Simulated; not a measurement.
# CaCd2Sb2: the gap against volume

CaCd2Sb2, P-3m1, a = 4.680 Å, c = 7.628 Å. The structure is a COD entry; whether it is the stable form wasn't checked. The program: r2SCAN, PAW, 500 eV, Γ-centred 9×9×6 mesh on 5 atoms, Gaussian smearing 0.02 eV; no spin polarisation. Shape and atoms are relaxed at each volume; x = ln(V/V0) with V0 = 28.940 Å³/atom. The gap is read at the mesh points alone.

```tsv
x	gap y (eV)
-0.0619	0.666
-0.0305	?
0.0000	0.529
0.0296	0.460
0.0583	0.396
```

Problem. Fit a straight line to the other rows, give the volume deformation potential of the gap and its pressure coefficient, and predict the missing gap. B0 = 44.1 GPa.

Solution. Means x = 0.006500, y = 0.51275; Σ(Δx)² = 0.007938, ΣΔxΔy = -0.01785; the slope is their ratio. y = 0.5274 − 2.249 x. The slope is the deformation potential a = dE_g/d ln V = -2.25 eV, and dE_g/dP = −a/B0 = 51.0 meV/GPa. At x = -0.0305 the fit asked for gives 0.596 eV. The run gave 0.599 eV, so the fit is 0.003 eV too low, a small miss on the scale of the series.

Spin-orbit coupling is left out, which matters for the bands of heavy elements. An odd mesh misses points on the zone edge, so a gap read on it can be too wide. Semilocal functionals give gaps under the measured ones; changes of the gap mostly carry over better.

Wall-clock times with 5 atoms in the input, where recorded: r2SCAN fixed-volume relaxation (4 runs), 1.7 to 2.2 min each; r2SCAN cell relaxation, 2.1 min. They ran on one thread (processor not recorded). Each time covers all that its run computed. The program was a development build.
